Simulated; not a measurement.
CaSb$_{2}$ (P2_1/m)

These are results of DFT PBEsol, scalar-relativistic, plane waves, PAW, not measurements.

Settings: cutoff 420 eV, Γ-centred mesh 8×8×4 on the computed 6-atom cell, Gaussian smearing of 0.10 eV; no spin polarisation.

The structure is relaxed at this level of theory with its symmetry kept. Whether it is the stable form of this composition wasn't checked.

```
CELL_PARAMETERS angstrom
4.59030 0.00000 -0.08503
0.00000 4.23951 0.00000
-2.14207 0.00000 8.39513
ATOMIC_POSITIONS crystal
Ca 0.39613 0.25000 0.29397
Ca 0.60387 0.75000 0.70603
Sb 0.75549 0.25000 0.01251
Sb 0.24451 0.75000 0.98749
Sb 0.06299 0.25000 0.62425
Sb 0.93701 0.75000 0.37575
```

```
Space group                                                       : P2_1/m (No. 11)
Volume per atom                                                   : 27.10 Å³
Formation energy from the elements' standard states (uncorrected) : -0.665 eV/atom
Kohn–Sham band gap                                                : none (metal)
Density of states at the Fermi level                              : 1.64 states/eV per cell
Löwdin character within 0.5 eV of the Fermi level                 : Sb 5p 78 %, unprojected 14 %
Bulk modulus                                                      : 44 GPa
Its pressure derivative                                           : 5.2
Bader charges (e)                                                 : Ca (2 in the cell) 1.28, Sb (2 in the cell) -0.52, Sb (2 in the cell) -0.76
```

Spin-orbit coupling is left out, which matters for the bands of heavy elements.

Cost: 8 runs of about 37 core-minutes in all, on Arm Neoverse V2 (shared hosts).